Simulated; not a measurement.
## GdTl under changes of volume

One of the cells (27.731 Å³/atom); the others are scaled copies at fixed shape and fractional positions:

```
Tl Gd
1.0
     3.81356    0.00000    0.00000
     0.00000    3.81356    0.00000
     0.00000    0.00000    3.81356
Tl Gd
1 1
Direct
  0.50000 0.50000 0.50000
  0.00000 0.00000 0.00000
```

The cell comes from a database or a generator and needn't be the stable form of this composition.

* Program: an electronic-structure code
* Functional: PBE
* Potentials or basis: built-in PAW
* Cutoff: 420 eV (not typed: the program's choice for these potentials)
* k mesh: 7 × 7 × 7
* Occupations: fermi-dirac, width 0.05 eV
* Spin: collinear spin, ferromagnetic start
* Starting moments: [0.0, 7.0] μB

| volume (Å³/atom) | energy over the lowest point (meV/atom) | pressure (GPa) | moment (μB per cell) |
| --- | --- | --- | --- |
| 26.067 | 40.23 | 5.6 | 7.18 |
| 26.622 | 23.60 | 4.1 | 7.20 |
| 27.176 | 11.73 | 2.8 | 7.22 |
| 27.731 | 4.11 | 1.7 | 7.24 |
| 28.285 | ? | ? | ? |
| 28.840 | 0.00 | -0.3 | 7.28 |
| 29.395 | 2.81 | -1.2 | 7.29 |

**Question.** What does the run at 28.285 Å³/atom give?

**Answer.** Energy over the lowest point 0.32 meV/atom; pressure 0.6 GPa; moment 7.26 μB per cell.

Worked out: A Birch-Murnaghan fit of order 3 (a polynomial in V^(-2/3)) to the other rows has its minimum at 28.61 Å³/atom with B0 = V·E''(V) = 48 GPa and B' = 4.3. It gives 0.33 meV/atom at 28.285 Å³/atom, against the run's 0.32, and -dE/dV = 0.6 GPa, against 0.6. A straight line through the other rows of the moment, of slope 0.0339 μB per Å³/atom, gives 7.26 μB, against the run's 7.26.

Energies are extrapolated to zero smearing.

Caveats: without U or exact exchange the f levels are misplaced, which can shift volumes.

Run times: 7 timed runs behind this (PBE single point; inputs of 2 atoms) took 2.6 to 3.4 s of wall time each (median 2.9 s), on 2 threads of Arm Neoverse V1. Launch command: `dft run input.yaml --threads 2 --pin off --max-ram 5120MiB --backend cpu --events-out ev --progress --plain --runs-dir out`. The hosts were shared, and the program was a development build.
